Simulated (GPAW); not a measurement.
Pd:

```xyz
1
Lattice="0.0000 1.9465 1.9465 1.9465 0.0000 1.9465 1.9465 1.9465 0.0000" Properties=species:S:1:pos:R:3 pbc="T T T"
Pd    0.0000    0.0000    0.0000
```

* Program: GPAW 26.7.0
* Task: relaxation of cell and atoms
* Functional: PBEsol
* Dispersion: D4
* Potentials or basis: PAW data sets generated in the run's folder for this functional
* Cutoff: 600 eV
* Basis: pw
* k mesh: 12 × 12 × 12
* Occupations: fermi-dirac, width 0.05 eV
* Spin: no spin polarisation

At the start: pressure -5.4 GPa; volume 14.75 Å³/atom.

How do energy, volume and symmetry change on relaxing?

Over 3 steps the energy falls by 7.1 meV/atom and the volume is 14.36 Å³/atom (-2.7 %); space group Fm-3m (No. 225, to 0.05 Å).

The path:
```tsv
step	energy change (eV)	largest force (eV/Å)	pressure (GPa)	volume (Å³)
1	0.0000	0.0000	-5.38	14.75
2	-0.0067	0.0000	-1.20	14.44
3	-0.0071	0.0000	0.06	14.35
```

Final structure:
```xyz
1
Lattice="0.0000 1.9290 1.9290 1.9290 0.0000 1.9290 1.9290 1.9290 0.0000" Properties=species:S:1:pos:R:3 pbc="T T T"
Pd    0.0000    0.0000    0.0000
```

Caveat: the real-space grid changes only in steps as the cell moves; pairwise dispersion overbinds metals, which lowers pressure and volume.

Time and hardware: the PBEsol+D4 cell relaxation behind this took 35 s of wall time on one thread of Arm Neoverse V1. The host was shared with other jobs, which can slow a run.
